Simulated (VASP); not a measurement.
A run of VASP 6.6.1 is set up as follows.

INCAR

```
PREC     = Accurate       # precision mode
ENCUT    = 520            # plane-wave cutoff, eV
EDIFF    = 1E-6           # SCF threshold, eV
ISMEAR   = -1             # smearing method
SIGMA    = 0.05           # smearing width, eV
LREAL    = False          # projectors in reciprocal space
LASPH    = True           # aspherical terms in the spheres
NELM     = 60             # most SCF steps
ALGO     = Normal         # electronic algorithm
ISIF     = 2              # what is computed and relaxed
LWAVE    = False          # write WAVECAR
LCHARG   = False          # write CHGCAR
GGA      = RE             # functional
NBANDS   = 43             # bands
```

KPOINTS

```
Automatic mesh
0
Gamma
  5 5 3
```

POSCAR

```
SiF4
1.0
   -2.7050000000      2.7050000000      2.7050000000
    2.7050000000     -2.7050000000      2.7050000000
    5.4100000000      5.4100000000      0.0000000000
Si F
2 8
Direct
    0.9240857800      0.0007342500      0.9763758400
    0.4240857800      0.5007342500      0.4763758400
    0.1909785500      0.1718164400      0.1779060400
    0.6909785500      0.6718164400      0.6779060400
    0.6749785500      0.9998164400      0.0059060400
    0.1749785500      0.4998164400      0.5059060400
    0.6909785500      0.6718164400      0.3339060400
    0.1909785500      0.1718164400      0.8339060400
    0.0189785500      0.6558164400      0.0059060400
    0.5189785500      0.1558164400      0.5059060400
```

Contents of KPOINTS_OPT:

```
path GXSRAZGYX1A1TY,ZT
10
line-mode
reciprocal
 0.0000000000  0.0000000000  0.0000000000  G
 0.3750000000  0.3750000000  0.0000000000  X

 0.3750000000  0.3750000000  0.0000000000  X
 0.0000000000  0.5000000000  0.0000000000  S

 0.0000000000  0.5000000000  0.0000000000  S
 0.0000000000  0.5000000000  0.5000000000  R

 0.0000000000  0.5000000000  0.5000000000  R
 0.3750000000  0.3750000000  0.5000000000  A

 0.3750000000  0.3750000000  0.5000000000  A
 0.0000000000  0.0000000000  0.5000000000  Z

 0.0000000000  0.0000000000  0.5000000000  Z
 0.0000000000  0.0000000000  0.0000000000  G

 0.0000000000  0.0000000000  0.0000000000  G
-0.5000000000  0.5000000000  0.0000000000  Y

-0.5000000000  0.5000000000  0.0000000000  Y
-0.3750000000  0.6250000000  0.0000000000  X1

-0.3750000000  0.6250000000  0.0000000000  X1
-0.3750000000  0.6250000000  0.5000000000  A1

-0.3750000000  0.6250000000  0.5000000000  A1
-0.5000000000  0.5000000000  0.5000000000  T

-0.5000000000  0.5000000000  0.5000000000  T
-0.5000000000  0.5000000000  0.0000000000  Y

 0.0000000000  0.0000000000  0.5000000000  Z
-0.5000000000  0.5000000000  0.5000000000  T
```

Potentials or basis: VASP PAW PBE potentials, release 64 (Si, F).

Command:

```sh
$ cat potpaw_PBE.64/Si/POTCAR potpaw_PBE.64/F/POTCAR > POTCAR
$ mpirun -np 1 vasp_std > vasp.out
```

(1) What does it give for the band gap along the path?

(2) What does it give for the largest force?

(3) Predict the band gap on the k mesh.

Results:

(1) 4.72 eV.

(2) 48.038 eV/Å.

(3) 4.73 eV.

Caveat: the PAW data sets were made with another functional, which shifts forces and pressure a little.

Cost: the revPBE band structure behind this (10 atoms in its input) needed 6.2 min (wall time) on one MPI rank of Intel Xeon Platinum 8488C (Sapphire Rapids). The host was shared with other jobs, which can slow a run.
